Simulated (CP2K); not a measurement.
Runs of CP2K 2026.2 on Mo. It takes space group Im-3m (No. 229, cubic). Conventional cell: a = 3.168 Å, b = 3.168 Å, c = 3.168 Å, α = 90.00°, β = 90.00°, γ = 90.00°. Mo (site symmetry m-3m) has 8 Mo at 2.74 Å as nearest neighbours. 

```tsv
level	cutoff of the non-local correlation (Ry)	gap on the mesh (eV)	pressure (GPa)	relaxed volume (Å³/atom)
PBEsol	-	none	0.0	(a)
vdW-DF2	300	none	0.0	16.92
LDA	-	none	-0.1	15.27
PBE	-	none	0.0	15.89
```

Alike in all rows: task relaxation of cell and atoms; potentials or basis POTENTIAL_UZH Mo GTH-PBE-q14; TZVP-MOLOPT-PBE-GTH basis; no spin polarisation; cell relaxed; k mesh 9 × 9 × 9; smearing fermi-dirac 0.05 eV.

**Question.** Estimate the missing entries.

**Answer.** (a) 15.47.

Caveats: the basis of atomic orbitals isn't converged, which shifts pressures, moduli and gaps; the potentials were made for another functional, which shifts forces and pressure (some runs); the run breaks the cell's symmetry a little (some runs).

A k mesh can miss the band edges, and the runs leave out spin-orbit coupling on Mo.

A gap of «none» marks a metal or a gap under the smearing width.

Wall times: PBE cell relaxation, 1.9 min; LDA cell relaxation, 4 min; PBEsol cell relaxation, 4.1 min; vdW-DF2 cell relaxation, 4.8 min. They ran on one thread of Arm Neoverse V2. Launch command: `OMP_NUM_THREADS=1 cp2k.psmp -i mo_vcrelax.inp -o mo_vcrelax.out`. Each time covers all that its run computed. The hosts were shared with other jobs, which can slow a run.
